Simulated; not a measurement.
# TiPd2 under changes of volume

One of the cells (15.687 Å³/atom); the others are scaled copies at fixed shape and fractional positions:

```
Pd Ti
1.0
    -1.63740    1.63740    4.38823
     1.63740   -1.63740    4.38823
     1.63740    1.63740   -4.38823
Pd Ti
2 1
Direct
  0.34314 0.34314 0.00000
  0.65687 0.65687 0.00000
  0.00000 0.00000 0.00000
```

The cell comes from a database or a generator and needn't be the stable form of this composition.

```yaml
Program: an electronic-structure code
Functional: LDA
Potentials_or_basis: all-electron LAPW, scalar-relativistic
Cutoff: 247 eV (chosen from the basis error)
Basis_error_allowed: 0.002 eV/atom
k_mesh: 11 × 11 × 11
Occupations: fermi-dirac, width 0.05 eV
Spin: no spin polarisation
```

```tsv
volume (Å³/atom)	energy over the lowest point (meV/atom)	pressure (GPa)	largest force (eV/Å)
14.746	0.00	-3.2	0.029
15.059	10.21	-7.0	0.033
15.373	27.33	-10.3	0.091
15.687	50.53	-13.2	0.146
16.001	79.09	-15.8	0.198
16.314	?	?	?
16.628	149.75	-20.0	0.292
```

Q: What does the run at 16.314 Å³/atom give?

A: Energy over the lowest point 112.35 meV/atom; pressure -18.1 GPa; largest force 0.246 eV/Å.

Worked out: A Birch-Murnaghan fit of order 3 (a polynomial in V^(-2/3)) to the other rows has its minimum at 14.50 Å³/atom, just outside them, with B0 = V·E''(V) = 202 GPa and B' = 4.7 at fixed shape and positions, which overstates the stiffness. It gives 112.28 meV/atom at 16.314 Å³/atom, against the run's 112.35, and -dE/dV = -18.1 GPa, against -18.1.

Energies are extrapolated to zero smearing.

The runs don't all hold the same shells in valence.

Timing: 7 timed runs behind this (LDA single point; inputs of 3 atoms) took 32 to 45 s of wall time each (median 41 s), on 2 threads of Arm Neoverse V1. Launch command: `dft run input.yaml --threads 2 --pin off --max-ram 8192MiB --backend cpu --events-out ev --progress --plain --runs-dir out`. The hosts were shared with other jobs. The program was a development build.
